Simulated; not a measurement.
A crystal relaxed with r2SCAN in a PAW code has space group P6_3mc (No. 186) and a = 3.987 Å, c = 6.581 Å.

| atom | site | x | y | z |
| --- | --- | --- | --- | --- |
| Xx | 2b | 0.6667 | 0.3333 | 0.5007 |
| Te | 2b | 0.6667 | 0.3333 | 0.8743 |

The r2SCAN gap is indirect, 2.57 eV (Γ to M), below the direct gap of 3.20 eV at Γ. HSE06 gives an indirect gap of 2.92 eV, from Γ to M; the least direct gap is 3.53 eV at Γ. The PBE gap is indirect, 2.24 eV (Γ to M), below the direct gap of 2.74 eV at Γ. Meshes: r2SCAN 12×12×4, HSE06 6×6×4, PBE 12×12×4. r2SCAN's ε∞ is 6.8 along x and y, 6.9 along z.

Q: Which element is Xx?
A. Sr
B. Ca
C. Be
D. Ba

A: C. Xx is Be: BeTe (P6_3mc) from a database of computed structures. Be has 4 Te at 2.45–2.46 Å; Te has 4 Be at 2.45–2.46 Å.

Calculated for a static, non-magnetic cell.

Spin-orbit coupling is left out, which matters wherever the heavy atoms make up the band edges.

The meshes of the hybrids are coarse, so their gaps aren't converged to the digits shown.

Time and hardware: 8 timed runs behind this (inputs of 4 atoms) needed 6.2 s to 3 min of wall time each (median 17 s), on 2 threads of Arm Neoverse V1. Of these: PBE relaxation, 6.2 s; HSE06 single point, 2.5 min. This isn't a like-for-like benchmark. The hosts were shared, and the program was a development build.
